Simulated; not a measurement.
Start of a relaxation, 1 HCN a cell, tilted, over a bridge O-Zr site (ZrO₂, Fm-3m (No. 225), (1 1 0) face):

```
CELL_PARAMETERS angstrom
7.19490 0.00000 0.00000
0.00000 5.08756 0.00000
0.00000 0.00000 23.53098
ATOMIC_POSITIONS crystal
Zr 0.25000 0.50000 0.33998
Zr 0.75000 0.50000 0.33998
O 0.50000 0.75000 0.33998
O 0.00000 0.75000 0.33998
O 0.50000 0.25000 0.33998
O 0.00000 0.25000 0.33998
Zr 0.50000 0.00000 0.41642
Zr 0.00000 0.00000 0.41642
O 0.75000 0.25000 0.41642
O 0.25000 0.25000 0.41642
O 0.75000 0.75000 0.41642
O 0.25000 0.75000 0.41642
Zr 0.75000 0.50000 0.50169
Zr 0.25000 0.50000 0.50169
O 0.00000 0.74804 0.49466
O 0.50000 0.74804 0.49466
O 0.00000 0.25196 0.49466
O 0.50000 0.25196 0.49466
Zr 0.00000 0.00000 0.56183
Zr 0.50000 0.00000 0.56183
O 0.25000 0.24133 0.57245
O 0.75000 0.24133 0.57245
O 0.25000 0.75867 0.57245
O 0.75000 0.75867 0.57245
C 0.78542 0.87138 0.68339
N 0.62500 0.87933 0.68039
H 0.93218 0.86411 0.68612
```

The calculation used DFT PBE+D3(BJ), scalar-relativistic, plane waves, PAW. Plane waves to 420 eV, a k mesh through Γ of 2×3×1 on the computed 27-atom cell and Gaussian smearing (0.05 eV); no spin polarisation. The cell repeats along c with a dipole correction in the vacuum.

Atoms 1, 2, 3, 4, 5, 6, 7, 8, 9, 10, 11, 12 (counted from 1) are held. The cell is fixed. Force threshold 0.04 eV/Å.

| step | E − E_final (eV) | largest force (eV/Å) |
| --- | --- | --- |
| 1 | 0.686 | 1.060 |
| 2 | 0.552 | 0.681 |
| 3 | 0.493 | 1.086 |
| 4 | 0.444 | 1.088 |
| 5 | 0.393 | 0.769 |
| 6 | 0.342 | 0.511 |
| 7 | 0.298 | 0.282 |
| 8 | 0.260 | 0.247 |
| 9 | 0.226 | 0.300 |
| 10 | 0.203 | 0.385 |
| 11 | 0.159 | 0.425 |
| 12 | 0.128 | 0.410 |
| 13 | 0.099 | 0.449 |
| 14 | 0.073 | 0.175 |
| 15 | 0.050 | 0.194 |
| 16 | 0.033 | 0.386 |
| 17 | 0.022 | 0.447 |
| 18 | 0.013 | 0.413 |
| 19 | 0.009 | 0.247 |
| 20 | 0.006 | 0.182 |
| 21 | 0.002 | 0.205 |
| 22 | 0.001 | 0.194 |
| 23 | 0.000 | 0.037 |
| 24 | 0.000 | 0.037 |

Question: What is the final structure?

Answer:
```xyz
27
Lattice="7.1949 0.0000 0.0000 0.0000 5.0876 0.0000 0.0000 0.0000 23.5310" Properties=species:S:1:pos:R:3 pbc="T T T"
Zr    1.7987    2.5438    8.0000
Zr    5.3962    2.5438    8.0000
O     3.5975    3.8157    8.0000
O     0.0000    3.8157    8.0000
O     3.5975    1.2719    8.0000
O     0.0000    1.2719    8.0000
Zr    3.5975    0.0000    9.7987
Zr    0.0000    0.0000    9.7987
O     5.3962    1.2719    9.7987
O     1.7987    1.2719    9.7987
O     5.3962    3.8157    9.7987
O     1.7987    3.8157    9.7987
Zr    5.3859    2.5431   11.7600
Zr    1.8055    2.5578   11.7755
O     0.0228    3.8004   11.5636
O     3.5804    3.8310   11.6814
O    -0.0326    1.2782   11.6684
O     3.6182    1.2991   11.6182
Zr    0.0143   -0.0519   13.2045
Zr    3.5624    0.0536   13.2797
O     1.8473    1.2337   13.4505
O     5.3058    1.2350   13.5741
O     1.7036    3.8453   13.4509
O     5.5085    3.8418   13.3795
C     4.2992    3.2868   15.4652
N     3.7238    4.2765   15.6721
H     4.7922    2.3574   15.1335
```

The end is the local minimum or symmetric point that this start leads to. The slab is only 5.4 Å thick, so the energy isn't converged with thickness.

The reference crystal is the fluorite-type form of ZrO2, which isn't its usual structure.

Cost: 1 run of about 22 core-minutes, on Arm Neoverse V2 (shared hosts).